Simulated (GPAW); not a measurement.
The system is IrRh3.

```
Ir Rh
1.0
     3.81706    0.00000    0.00000
     0.00000    3.81706    0.00000
     0.00000    0.00000    3.81706
Ir Rh
1 3
Direct
  0.00000 0.00000 0.00000
  0.50000 0.50000 0.00000
  0.50000 0.00000 0.50000
  0.00000 0.50000 0.50000
```

The cell comes from a database or a generator and needn't be the stable form of this composition.

| Quantity | Value |
| --- | --- |
| Program | GPAW 26.7.0 |
| Task | relaxation of cell and atoms |
| Functional | PBEsol |
| Dispersion | D4 |
| Potentials or basis | PAW data sets generated in the run's folder for this functional |
| Cutoff | 600 eV |
| Basis | pw |
| k mesh | 7 × 7 × 7 |
| Occupations | fermi-dirac, width 0.05 eV |
| Spin | no spin polarisation |

At the start: pressure -9.7 GPa; volume 13.90 Å³/atom.

Q: How do energy, volume and symmetry change on relaxing?

A: Over 4 steps the energy falls by 13.7 meV/atom and the volume is 13.47 Å³/atom (-3.1 %); space group Pm-3m (No. 221, to 0.05 Å).

Step by step:
| step | energy change (eV) | largest force (eV/Å) | pressure (GPa) | volume (Å³) |
| --- | --- | --- | --- | --- |
| 1 | 0.0000 | 0.0000 | -9.73 | 55.61 |
| 2 | -0.0266 | 0.0000 | -7.11 | 55.11 |
| 3 | -0.0549 | 0.0000 | 0.39 | 53.82 |
| 4 | -0.0550 | 0.0000 | -0.01 | 53.88 |

Final structure:
```
CELL_PARAMETERS angstrom
3.77701 0.00000 0.00000
0.00000 3.77701 0.00000
0.00000 0.00000 3.77701
ATOMIC_POSITIONS crystal
Ir 0.00000 0.00000 0.00000
Rh 0.50000 0.50000 0.00000
Rh 0.50000 0.00000 0.50000
Rh 0.00000 0.50000 0.50000
```

Caveat: the real-space grid changes only in steps as the cell moves; pairwise dispersion overbinds metals, which lowers pressure and volume.

Run time: the PBEsol+D4 cell relaxation behind this (4 atoms in its input) needed 3.4 min on one thread of Arm Neoverse V1. The host was shared with other jobs, which can slow a run.
